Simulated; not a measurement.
## SCF log, VPbO3

The cell (10 atoms) is VPbO3 as an experimental structure (space group P4mm, primitive cell doubled). Sizeable forces remain on the atoms, so the positions aren't those of the computed minimum. Source: COD entry 4000425; it may be a high-temperature, high-pressure or metastable form.

All numbers below come from an electronic-structure code, DFT, PBE+U, PAW, plane waves, scalar-relativistic.

Input file:

```yaml
crystal:
  lattice:
    - [3.80005, 0.0, 0.0]
    - [0.0, 7.6001, 0.0]
    - [0.0, 0.0, 4.6703]
  atoms:
    - { symbol: V, position: [0.0, 0.0, 0.0], spin: 2.0 }
    - { symbol: V, position: [0.0, 0.5, 0.0], spin: -2.0 }
    - { symbol: Pb, position: [0.5, 0.25, 0.5708] }
    - { symbol: Pb, position: [0.5, 0.75, 0.5708] }
    - { symbol: O, position: [0.5, 0.0, 0.8806] }
    - { symbol: O, position: [0.5, 0.5, 0.8806] }
    - { symbol: O, position: [0.0, 0.25, 0.8806] }
    - { symbol: O, position: [0.0, 0.75, 0.8806] }
    - { symbol: O, position: [0.0, 0.0, 0.358] }
    - { symbol: O, position: [0.0, 0.5, 0.358] }
magnetization:
  spin_polarized: true
hamiltonian:
  xc: pbe
  pseudopotentials: { kind: paw }
  hubbard: { sites: [{ species: V, l: d, u_eff: 3.9 }] }
basis:
  ecutwfc: 420
kpoints:
  mp_grid: { grid: [5, 3, 5] }
scf:
  occupations: { method: gaussian, width: 0.05 }
  lower_state_search: "off"
output:
  forces: true
  stress: true
  write_density: true
  write_potential: true
  elf: true
  volumetric_format: npy
```

The run was started with:
```sh
dft run input.yaml --threads 4 --pin off --max-ram 9216MiB --backend cpu --events-out ev --progress --plain --runs-dir out
```

Program output, abridged:

```
V: projections on atomic orbitals take those of the free atom [Ne] 3s2 3p6 3d3 4s2, of charge +0.00 (hamiltonian.pseudopotentials.projection_atoms); the dataset's partial waves leave at most 5.8e-7 of an orbital's norm unspanned inside its sphere
Pb: projections on atomic orbitals take those of the free atom [Xe 4f14] 5d10 6s2 6p2, of charge +0.00 (hamiltonian.pseudopotentials.projection_atoms); the dataset's partial waves leave at most 2.1e-5 of an orbital's norm unspanned inside its sphere
O: projections on atomic orbitals take those of the free atom [He] 2s2 2p4, of charge +0.00 (hamiltonian.pseudopotentials.projection_atoms); the dataset's partial waves leave at most 1.9e-8 of an orbital's norm unspanned inside its sphere
Pseudopotentials: kind: paw
Pseudopotential: V, paw, valence charge 13, recommended cutoff 420 eV (normal), V.paw
Pseudopotential: Pb, paw, valence charge 14, recommended cutoff 420 eV (normal), Pb.paw
Pseudopotential: O, paw, valence charge 6, recommended cutoff 420 eV (normal), O.paw
Functional definition: PBE
Crystal: 10 atoms, lattice volume = 134.882 Å³
Basis set: ecut = 420 eV, 2643 PW (Γ), exchange–correlation on 54×108×64 points (8 copies of the dense FFT grid, shifted against one another)
Bands: 57, of which v1, the nominal top of the filled ones, is band 45 counted from 1 (44 counted from 0)
Symmetry: 4 space group operations
Space group: Pmm2 (ITA 25), of the structure as read, at distance tolerance 5.1e-5 Å
Magnetic group: BNS 25.62 (UNI 160), of the structure as read, at distance tolerance 5.1e-5 Å
k-points: 18 of 75 (time reversal used)
Non-local potential: V, projectors of the file, l = 0: 3, l = 1: 2, l = 2: 3, l = 3: 1
Non-local potential: Pb, projectors of the file, l = 0: 2, l = 1: 2, l = 2: 2, l = 3: 2
Non-local potential: O, projectors of the file, l = 0: 2, l = 1: 2, l = 2: 1
Initial density: superposition of atomic densities (chi_scale 0.1, normalization cell, long waves kept (reshape's long-wave potential 0.01 eV rms))
Starting moments: Σ|m| = 4 μB on 2 of 10 sites
Starting magnetic order: antiferromagnet; a translation exchanges its spin sublattices: spin-degenerate at every k-point
Initial wavefunctions: pseudopotential atomic-orbital guess
Functional: x = pbe(κ = 0.804, μ = 0.2195149727645171), c = pbe(β = 0.06672455060314922)
spin-down is spin-up translated by (0, 0.5, 0): one eigenproblem is solved per k-point and the antiferromagnetic symmetry of the starting moments is kept exactly by this SCF (crystal.symmetry.spin_inversion_symmetry: false solves both channels; [...]
SCF iter   1: F=—  HF=-33039.945005 eV  |F-HF|=—  |Δ(HF+E_count)|=         —  Δρ=5.19e-2 (↑5.19e-2 ↓5.19e-2)  dr2=1.70e1  dr2_m=8.20e-1  M=0.000 μB ∫|m|=4.673 μB  β_m=0.30  ethr=3.10e-3  ⟨swp⟩=5.9  Hψ=3781  notcnv=0  defer=2
preconditioner: auto → Kerker (q_TF=auto, 2.550 Å⁻¹)  [metal: Δε(μ)=0.039 eV  Ē_g=12.163 eV  σ=0.050 eV  W_gap=0.39  n_scr=38 (ndim 8)  ℏωp=27.5 eV  f_vac=0.000  D(μ)=2.11/eV (n_scr^D=12)]
spin=Collinear: Kerker preconditioning applied to the charge; magnetization (m = ρ↑ − ρ↓) channel mixes plain (no charge-response kernel on spin).
SCF iter   2: F=—  HF=-33039.056859 eV  |F-HF|=—  |Δ(HF+E_count)|=   8.88e-1  Δρ=3.48e-2 (↑3.48e-2 ↓3.48e-2)  dr2=4.16e0  dr2_m=7.32e-1  M=0.000 μB ∫|m|=3.826 μB  β_m=0.30  ethr=3.10e-3  ⟨swp⟩=2.3  Hψ=2081  notcnv=0  defer=87
preconditioner: auto → Resta (q_TF=auto, 2.550 Å⁻¹)  ε∞=5.7  [insulator: Δε(μ)=0.404 eV  Ē_g=12.704 eV  σ=0.050 eV  W_gap=1.00  n_scr=38 (ndim 8)  ℏωp=27.5 eV  f_vac=0.000  D(μ)=0.00/eV (n_scr^D=0)  ε∞_Penn≈5.7]
spin=Collinear: Resta preconditioning applied to the charge; magnetization (m = ρ↑ − ρ↓) channel mixes plain (no charge-response kernel on spin).
SCF iter   3: F=—  HF=-33038.995317 eV  |F-HF|=—  |Δ(HF+E_count)|=   6.15e-2  Δρ=2.39e-2 (↑2.39e-2 ↓2.39e-2)  dr2=1.78e0  dr2_m=4.09e-1  M=0.000 μB ∫|m|=3.732 μB  β_m=0.30  ethr=3.10e-3  ⟨swp⟩=2.1  Hψ=1396  notcnv=0  defer=87
SCF iter   4: F=—  HF=-33039.001987 eV  |F-HF|=—  |Δ(HF+E_count)|=   6.67e-3  Δρ=1.72e-2 (↑1.72e-2 ↓1.72e-2)  dr2=2.48e-1  dr2_m=2.79e-1  M=0.000 μB ∫|m|=3.502 μB  β_m=0.30  ethr=1.98e-3  ⟨swp⟩=2.3  Hψ=1578  notcnv=0  defer=75
SCF iter   5: F=—  HF=-33039.228100 eV  |F-HF|=—  |Δ(HF+E_count)|=   2.26e-1  Δρ=1.38e-2 (↑1.38e-2 ↓1.38e-2)  dr2=1.40e-1  dr2_m=2.05e-1  M=0.000 μB ∫|m|=3.279 μB  β_m=0.30  ethr=2.76e-4  ⟨swp⟩=2.7  Hψ=1493  notcnv=0  defer=75
SCF iter   6: F=—  HF=-33039.356686 eV  |F-HF|=—  |Δ(HF+E_count)|=   1.29e-1  Δρ=1.03e-2 (↑1.03e-2 ↓1.03e-2)  dr2=3.98e-2  dr2_m=1.24e-1  M=0.000 μB ∫|m|=3.185 μB  β_m=0.30  ethr=1.55e-4  ⟨swp⟩=2.5  Hψ=1427  notcnv=0  defer=75
SCF iter   7: F=—  HF=-33039.433636 eV  |F-HF|=—  |Δ(HF+E_count)|=   7.70e-2  Δρ=7.72e-3 (↑7.72e-3 ↓7.72e-3)  dr2=4.15e-3  dr2_m=7.22e-2  M=0.000 μB ∫|m|=3.117 μB  β_m=0.30  ethr=4.43e-5  ⟨swp⟩=2.2  Hψ=2043  notcnv=0  defer=73
SCF iter   8: F=—  HF=-33039.479472 eV  |F-HF|=—  |Δ(HF+E_count)|=   4.58e-2  Δρ=6.77e-3 (↑6.77e-3 ↓6.77e-3)  dr2=8.33e-3  dr2_m=5.52e-2  M=0.000 μB ∫|m|=3.013 μB  β_m=0.30  ethr=4.61e-6  ⟨swp⟩=2.0  Hψ=1906  notcnv=0  defer=73
SCF iter   9: F=—  HF=-33039.507405 eV  |F-HF|=—  |Δ(HF+E_count)|=   2.79e-2  Δρ=5.50e-3 (↑5.50e-3 ↓5.50e-3)  dr2=1.51e-3  dr2_m=3.71e-2  M=0.000 μB ∫|m|=2.945 μB  β_m=0.30  ethr=4.61e-6  ⟨swp⟩=2.1  Hψ=1881  notcnv=0  defer=73
Mixer restart at iter 9: flushing history
spin-set hold released at iteration 9 (site moments contracting): the magnetisation degrees of freedom join the quasi-Newton model from the next iteration; the mixer history was flushed
SCF iter  10: F=—  HF=-33039.524950 eV  |F-HF|=—  |Δ(HF+E_count)|=   1.75e-2  Δρ=4.57e-3 (↑4.57e-3 ↓4.57e-3)  dr2=4.87e-4  dr2_m=2.58e-2  M=0.000 μB ∫|m|=2.884 μB  β_m=0.52  ethr=1.67e-6  ⟨swp⟩=2.0  Hψ=1870  notcnv=0  defer=73
SCF iter  11: F=—  HF=-33039.558333 eV  |F-HF|=—  |Δ(HF+E_count)|=   3.34e-2  Δρ=2.06e-3 (↑2.06e-3 ↓2.06e-3)  dr2=4.96e-3  dr2_m=4.28e-3  M=0.000 μB ∫|m|=2.650 μB  β_m=0.63  ethr=5.41e-7  ⟨swp⟩=3.2  Hψ=2296  notcnv=0  defer=73
SCF iter  12: F=—  HF=-33039.561715 eV  |F-HF|=—  |Δ(HF+E_count)|=   3.38e-3  Δρ=9.54e-4 (↑9.54e-4 ↓9.54e-4)  dr2=1.96e-3  dr2_m=6.66e-4  M=0.000 μB ∫|m|=2.554 μB  β_m=0.74  ethr=5.41e-7  ⟨swp⟩=2.8  Hψ=2096  notcnv=0  defer=73
SCF iter  13: F=—  HF=-33039.562163 eV  |F-HF|=—  |Δ(HF+E_count)|=   4.47e-4  Δρ=2.45e-4 (↑2.45e-4 ↓2.45e-4)  dr2=3.89e-5  dr2_m=6.57e-5  M=0.000 μB ∫|m|=2.518 μB  β_m=0.87  ethr=5.41e-7  ⟨swp⟩=2.1  Hψ=1804  notcnv=0  defer=71
SCF iter  14: F=—  HF=-33039.562222 eV  |F-HF|=—  |Δ(HF+E_count)|=   5.96e-5  Δρ=1.12e-4 (↑1.12e-4 ↓1.12e-4)  dr2=4.89e-5  dr2_m=2.19e-6  M=0.000 μB ∫|m|=2.507 μB  β_m=0.71  ethr=4.32e-8  ⟨swp⟩=2.2  Hψ=1837  notcnv=0  defer=70
SCF iter  15: F=—  HF=-33039.562214 eV  |F-HF|=—  |Δ(HF+E_count)|=   8.47e-6  Δρ=2.83e-5 (↑2.83e-5 ↓2.83e-5)  dr2=1.19e-6  dr2_m=7.28e-7  M=0.000 μB ∫|m|=2.505 μB  β_m=0.85  ethr=4.32e-8  ⟨swp⟩=2.0  Hψ=1607  notcnv=0  defer=70
SCF iter  16: F=—  HF=-33039.562215 eV  |F-HF|=—  |Δ(HF+E_count)|=   8.24e-7  Δρ=6.20e-6 (↑6.20e-6 ↓6.20e-6)  dr2=1.13e-7  dr2_m=2.19e-8  M=0.000 μB ∫|m|=2.504 μB  β_m=0.89  ethr=1.32e-9  ⟨swp⟩=2.0  Hψ=1651  notcnv=0  defer=70
SCF iter  17: F=-33039.562215 eV  HF=-33039.562215 eV  |F-HF|=2.49e-8  |Δ(HF+E_count)|=   1.86e-8  Δρ=2.77e-6 (↑2.77e-6 ↓2.77e-6)  dr2=3.06e-8  dr2_m=1.22e-9  M=0.000 μB ∫|m|=2.504 μB  ethr=1.11e-10  ⟨swp⟩=16.3  Hψ=7122  notcnv=0
SCF 1 converged in 17 iterations: F = -33039.562215 eV  dr2 = 3.06e-8
  greatest PAW one-centre occupation: 1.000 electrons in one spin orbital (limit 2), on the V atom at site 1 (counted from 0), in its partial waves of l = 0
SCF converged after 17 iterations
Magnetization: 0.0000 μB (45.0000 up, 45.0000 down)
Absolute magnetization: 2.5082 μB (∫|ρ↑−ρ↓|, with the PAW one-centre terms)
Spin contamination: 1.0203 ħ² per cell (⟨S²⟩ above its minimum at these occupations)
Per-site moments (μB) at R_I (Å): [(0.7345, 0.6896), (-0.7345, 0.6896), (4.2273e-18, 0.9851), (3.2691e-18, 0.9851), (-0.0049, 0.8168), (0.0049, 0.8168), (8.5072e-17, 0.8168), (-6.6273e-17, 0.8168), (-0.0819, 0.6896), (0.0819, 0.6896)]
Free energy (F): -33039.562215 eV
Harris-Foulkes:  -33039.562215 eV  (|F-HF|=2.49e-8)
Internal energy: -33039.562215 eV  (E = F + TS)
E sigma→0 (E₀):  -33039.562215 eV
Fermi energy:    10.478731 eV
--- Per-component energies (eV) ---
  E_band       = -530.049055
  E_kinetic    = 2296.617769
  E_local      = -6645.215134  (includes V_loc(G=0)·N_el)
  E_nonlocal   = 891.622092
  E_hartree    = 2675.671591
  E_xc         = -1146.837653
  E_vxc        = -1162.116486  (∫ρ·V_xc dr)
  E_hubbard    = 6.335613  (on-site DFT+U / exact-exchange correction)
  E_vhub       = 0.261787  (the Hubbard potential's part of the band-sum identity)
  E_paw        = -23975.776027  (= ΣΔE_a)
  E_vpaw       = -1262.579153  (= ΣTr[D̂ρ^β])
  E_aug_tail   = 0.015409  (compensation charges beyond the density's cutoff)
  E_ewald      = -7141.995874
  E_smearing   = -0.000000  (= −TS)
  E_closure    = 0.000000  (closes the sum)
  Σ components = -33039.562215   (vs F -33039.562215, Δ=0.00e0)
--- Forces (eV/Å), atoms counted from 1 ---
  atom   1  V      0.00000000     0.00000000     0.76351240
  atom   2  V      0.00000000     0.00000000     0.76351240
  atom   3  Pb    -0.00000000    -0.00000000    -0.53881037
  atom   4  Pb    -0.00000000     0.00000000    -0.53881037
  atom   5  O      0.00000000     0.00000000    -0.00887489
  atom   6  O      0.00000000     0.00000000    -0.00887489
  atom   7  O      0.00000000    -0.00000000     0.04961066
  atom   8  O      0.00000000     0.00000000     0.04961066
  atom   9  O     -0.00000000     0.00000000    -0.26541484
  atom  10  O     -0.00000000     0.00000000    -0.26541484
  max |Σ_I F_I| component: 4.59e-5 eV/Å
--- Stress (GPa, compression-positive) ---
        5.964641       0.000000       0.000000
        0.000000       5.555189       0.000000
        0.000000       0.000000       4.223666
  P = ⅓ Tr σ = 5.2478 GPa (52.478 kbar)
--- Band table (eV; the first three rows and the last of 36) ---
k-point 0 ↑: bands = ["-55.9843", "-54.9280", "-30.1863", "-29.7147", "-29.6506", "-29.6333", "-28.3219", "-28.3076", "-8.9794", "-8.3648", "-8.0017", "-7.8890", "-7.7853", "-7.7428", "-5.9219", "-5.9087", "-5.9009", "-5.8995", "-5.8918", "-5.8702", "-5.8691", "-5.6925", "-5.5700", "-5.4888", "2.3786", "2.7489", "4.7035", "5.1130", "5.1150", "5.6033", "5.6229", "5.8488", "5.8770", "5.9513", "6.2825", "6.2888", "6.3398", "6.6530", "6.7117", "7.0809", "7.1545", "8.0604", "8.0653", "8.3994", "9.4781", "11.9229", "12.2042", "12.4000", "12.8523", "12.8536", "13.0761", [...]
k-point 1 ↑: bands = ["-55.9843", "-54.9280", "-30.1869", "-29.7153", "-29.6505", "-29.6333", "-28.3218", "-28.3076", "-8.9119", "-8.3433", "-7.9913", "-7.9103", "-7.8156", "-7.7367", "-5.9220", "-5.9031", "-5.9028", "-5.8999", "-5.8944", "-5.8689", "-5.8668", "-5.6989", "-5.5794", "-5.4785", "2.2806", "2.4471", "4.5534", "5.0388", "5.0391", "5.5062", "5.6602", "5.6742", "5.7908", "6.0138", "6.4121", "6.4145", "6.5230", "6.7557", "7.0882", "7.1389", "7.2651", "8.0441", "8.0488", "8.3937", "9.2180", "12.0031", "12.4076", "12.5071", "12.8793", "13.0952", "13.1127", [...]
k-point 2 ↑: bands = ["-55.9843", "-54.9280", "-30.1879", "-29.7164", "-29.6505", "-29.6332", "-28.3218", "-28.3075", "-8.7830", "-8.3087", "-7.9841", "-7.9750", "-7.8453", "-7.7266", "-5.9223", "-5.9067", "-5.9056", "-5.8988", "-5.8873", "-5.8686", "-5.8608", "-5.7102", "-5.5946", "-5.4623", "2.0639", "2.1341", "4.2535", "4.9371", "4.9383", "5.3098", "5.6789", "5.7217", "5.7756", "5.8313", "6.5629", "6.6101", "6.6113", "6.8906", "7.1145", "7.6602", "8.0061", "8.0107", "8.0256", "8.3836", "8.7359", "12.0991", "12.4203", "12.4652", "12.9184", "13.0156", "13.1272", [...]
k-point 17 ↓: bands = ["-55.9837", "-54.9273", "-30.1865", "-29.7150", "-29.6577", "-29.6491", "-28.3364", "-28.3205", "-8.3048", "-8.1498", "-7.9660", "-7.9646", "-7.9228", "-7.8358", "-5.9221", "-5.9039", "-5.8776", "-5.8732", "-5.8419", "-5.8222", "-5.6677", "-5.5443", "-5.4585", "-5.4441", "1.9960", "2.1472", "4.2232", "4.3215", "4.4173", "4.7003", "4.8474", "5.0678", "5.5204", "5.6167", "5.9546", "6.4348", "6.6833", "7.0864", "7.4218", "7.5877", "7.7390", "7.8339", "8.3085", "8.5898", "9.4791", "11.5880", "11.6953", "12.3392", "12.4770", "13.1698", "13.6769", [...]
```

Among 16 converged runs of this cell from various starts and settings, this end is the lowest found.

The log names the space group Pmm2, not the crystal's P4mm, as the starting moments make like atoms unequal.

A static U favours moments and orbital order; the result depends on U and need not be the measured state.

The run took 5.1 s on 4 threads of Intel(R) Xeon(R) 6975P-C (Granite Rapids), on a shared host, peak memory 0.69 GiB.
